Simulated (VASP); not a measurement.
TaSeS:

```
CELL_PARAMETERS angstrom
3.34057 0.11617 -0.08456
-1.56968 2.93045 0.06716
-0.15762 0.05355 6.54018
ATOMIC_POSITIONS crystal
Ta 0.00267 0.00182 0.00921
Se 0.66283 0.33244 0.74496
S 0.33450 0.66574 0.24582
```

The cell comes from a database or a generator and needn't be the stable form of this composition.

The cell isn't the ideal one: cell sheared at random, sigma 0.06, atoms nudged by 0.01 Å.

- Program: VASP 6.6.1
- Task: relaxation of cell and atoms
- Functional: PBE
- Potentials or basis: VASP PAW PBE potentials, release 64 (Ta_pv, Se, S)
- Cutoff: 600 eV
- k mesh: 9 × 9 × 4
- Occupations: gaussian, width 0.05 eV
- Spin: no spin polarisation

At the start: pressure 1.3 GPa; volume 21.72 Å³/atom.

Q: How do energy, volume and symmetry change on relaxing?

A: Over 26 steps the energy falls by 67.8 meV/atom and the volume is 23.29 Å³/atom (+7.2 %); space group Cm (No. 8, to 0.05 Å).

The path:
```
step  energy change (eV)  largest force (eV/Å)  pressure (GPa)  volume (Å³)
   1              0.0000                0.9936            1.28        65.17
   2             -0.0855                0.8148           -1.06        66.52
   3             -0.1737                0.4621           -1.21        66.00
   4             -0.1819                0.3103            2.54        64.67
   5             -0.1881                0.1587            1.01        65.19
   6             -0.1960                0.0525            0.16        65.93
   7             -0.1960                0.0553            0.11        65.97
   8             -0.1966                0.0644           -0.04        66.15
   9             -0.1967                0.0788           -0.13        66.25
  10             -0.1972                0.0604            0.01        66.28
  11             -0.1977                0.0299            0.33        66.33
  12             -0.1982                0.0263            0.25        66.46
  13             -0.1991                0.0652            0.01        66.85
  14             -0.1985                0.1631           -0.42        67.63
  15             -0.1993                0.0957           -0.12        67.10
  16             -0.1996                0.0926           -0.11        67.22
  17             -0.2006                0.0832           -0.05        67.59
  18             -0.2017                0.0692            0.08        68.31
  19             -0.2013                0.0876            0.41        69.76
  20             -0.2020                0.0694            0.23        68.93
  21             -0.2028                0.0496           -0.10        69.60
  22             -0.2028                0.0500           -0.09        69.58
  23             -0.2031                0.0317            0.04        69.65
  24             -0.2032                0.0333            0.15        69.72
  25             -0.2033                0.0155           -0.09        69.96
  26             -0.2033                0.0026            0.00        69.87
```

Final structure:
```
Ta Se S
1.0
     3.43977   -0.00129   -0.01631
    -1.72112    2.97849    0.01179
    -0.02271    0.00441    6.82167
Ta Se S
1 1 1
Direct
  0.00007 0.99986 0.01030
  0.66350 0.33435 0.76120
  0.33643 0.66579 0.22850
```

Run time: the PBE cell relaxation behind this (3 atoms in its input) took 24 min on one MPI rank of Intel Xeon 6975P-C (Granite Rapids). The command was `mpirun -np 1 vasp_std > vasp.out`. The host was shared with other jobs, which can slow a run.
